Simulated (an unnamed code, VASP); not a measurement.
# Two plane-wave programs on TlCl

```
Tl Cl
1.0
     0.00000    3.21955    3.21955
     3.21955    0.00000    3.21955
     3.21955    3.21955    0.00000
Tl Cl
1 1
Direct
  0.00000 0.00000 0.00000
  0.50000 0.50000 0.50000
```

The cell comes from a database or a generator and needn't be the stable form of this composition.

Alike in both runs: task single point; functional HSE(alpha, omega); k mesh 4 × 4 × 4; occupations fermi-dirac, width 0.05 eV; no spin polarisation.

|  | VASP | unnamed code |
| --- | --- | --- |
| version | VASP 6.6.1 | unnamed code |
| potentials or method | VASP PAW PBE potentials, release 64 (Tl_d, Cl) | unnamed-code PAW |
| plane-wave cutoff (eV) | 520 | 420 |
| valence electrons in the cell | 20 | 20 |

VASP gave:

```
gap on the k mesh at the Fermi level (eV) : 3.04
least direct gap on the mesh (eV)         : 3.04
pressure (GPa)                            : 0.7
```

Question: Estimate the unnamed code's values.

Answer: gap on the k mesh at the Fermi level (eV): 3.03; least direct gap on the mesh (eV): 3.03; pressure (GPa): 0.8.

The functional is the same, so the differences come from potentials, cutoffs and numerics.

Caveats: the k mesh is coarse (spacing up to 0.42 Å⁻¹), so the values aren't converged, least of all with exact exchange; spin-orbit coupling is left out, which as a rule narrows the gap of such compounds by several tenths of an eV; the PAW data sets were made with another functional, which shifts forces and pressure a little (VASP); the PAW data sets come from PBE, with cores solved anew for the run's functional, which leaves a small shift of forces and pressure (unnamed code); the thresholds are loose for stress (unnamed code). A k mesh can miss the band edges.

Run times:

- unnamed code: 7.7 s of wall time on 1 NVIDIA H100 GPU, with 2 threads of an AMD EPYC 7R13 (Zen 3).

Each time is that of a single run on a host shared with other jobs, which can slow it. A run may also have computed things that aren't shown. The unnamed code was a development build. These times show the scale of the cost.
